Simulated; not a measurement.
Input and command of a calculation (plane waves; scalar-relativistic PAW potentials unless the input names others):

```yaml
crystal:
  lattice:
    - [-1.6346222921, 2.3180469486, 0.0]
    - [-1.6346222921, -2.3180469486, 0.0]
    - [0.0, 0.0, 19.4915446251]
  atoms:
    - { symbol: Ta, position: [0.5, 0.5, 0.1773929449] }
    - { symbol: Ta, position: [0.5, 0.5, 0.6260886476] }
    - { symbol: Ta, position: [1.0, 0.0, 0.0591380936] }
    - { symbol: Ta, position: [1.0, 0.0, 0.5078337963] }
    - { symbol: Ta, position: [0.5, 0.5, 0.8382746477] }
    - { symbol: Ta, position: [0.5, 0.5, 0.389578945] }
    - { symbol: Ru, position: [1.0, 1.0, 0.7321816477] }
    - { symbol: Ru, position: [1.0, 1.0, 0.283485945] }
basis:
  ecutwfc: 420
kpoints:
  mp_grid: { grid: [17, 17, 3] }
hamiltonian:
  xc: pbesol
scf:
  occupations: { method: gaussian, width: 0.15 }
  max_iter: 80
output:
  forces: true
  eigenvalues: true
  stress: true
magnetization:
  spin_polarized: many
```

```bash
dft run input.yaml --threads 2 --pin off --max-ram 5120MiB --backend cpu --events-out ev --progress --plain --runs-dir out
```

**Question.** What will the program do with this input?

**Answer.** The program refuses it, because of a value of the wrong type (magnetization.spin_polarized: not typed → "many"). Without that key it is accepted.

Abridged log:
```
Error: YAML parse error: error: line 29 column 19: invalid boolean (strict mode expects true/false)
  --> <input>:29:19
   |
27 |   stress: true
28 | magnetization:
29 |   spin_polarized: many
   |                   ^ invalid boolean (strict mode expects true/false)
```